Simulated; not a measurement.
ScF3 under changes of volume

One of the cells (16.150 Å³/atom); the others are scaled copies at fixed shape and fractional positions:

```
Sc F
1.0
     4.01245    0.00000    0.00000
     0.00000    4.01245    0.00000
     0.00000    0.00000    4.01245
Sc F
1 3
Direct
  0.00000 0.00000 0.00000
  0.00000 0.00000 0.50000
  0.00000 0.50000 0.00000
  0.50000 0.00000 0.00000
```

```yaml
Program: an electronic-structure code
Functional: r2SCAN
Dispersion: rVV10
Potentials_or_basis: built-in PAW
Cutoff: "500 eV (not typed: the program's choice for these potentials)"
k_mesh: 7 × 7 × 7
Occupations: fermi-dirac, width 0.05 eV
Spin: no spin polarisation
```

| volume (Å³/atom) | energy over the lowest point (meV/atom) | pressure (GPa) | gap on the mesh (eV) |
| --- | --- | --- | --- |
| 15.181 | ? | ? | ? |
| 15.504 | 11.88 | 5.3 | 7.31 |
| 15.827 | 3.62 | 2.9 | 7.20 |
| 16.150 | 0.00 | 0.7 | 7.09 |
| 16.473 | 0.56 | -1.2 | 6.97 |
| 16.796 | 4.86 | -3.0 | 6.86 |
| 17.119 | 12.52 | -4.6 | 6.75 |

Question: What does the run at 15.181 Å³/atom give?

Answer: Energy over the lowest point 25.31 meV/atom; pressure 8.0 GPa; gap on the mesh 7.43 eV.

Worked out: A Birch-Murnaghan fit of order 3 (a polynomial in V^(-2/3)) to the other rows has its minimum at 16.27 Å³/atom with B0 = V·E''(V) = 100 GPa and B' = 4.4. It gives 25.33 meV/atom at 15.181 Å³/atom, against the run's 25.31, and -dE/dV = 8.1 GPa, against 8.0. A straight line through the other rows of the gap, of slope -5.68 eV per unit of ln V, extrapolates to 7.43 eV, against the run's 7.43.

Energies are extrapolated to zero smearing.

Caveats: odd divisions of the mesh miss points on the zone boundary, where band edges often lie, so the gap on the mesh can be too wide; the PAW data sets come from PBE, with cores solved anew for the run's functional, which leaves a small shift of forces and pressure.

A mesh can miss the band edges.

Run times: 7 timed runs behind this (inputs of 4 atoms) needed 4.2 to 4.4 s of wall time each (median 4.3 s), on 2 threads of Arm Neoverse V1. Launch command: `dft run input.yaml --threads 2 --pin off --max-ram 5120MiB --backend cpu --events-out ev --progress --plain --runs-dir out`. The hosts were shared, so the times are rough. The program was a development build.
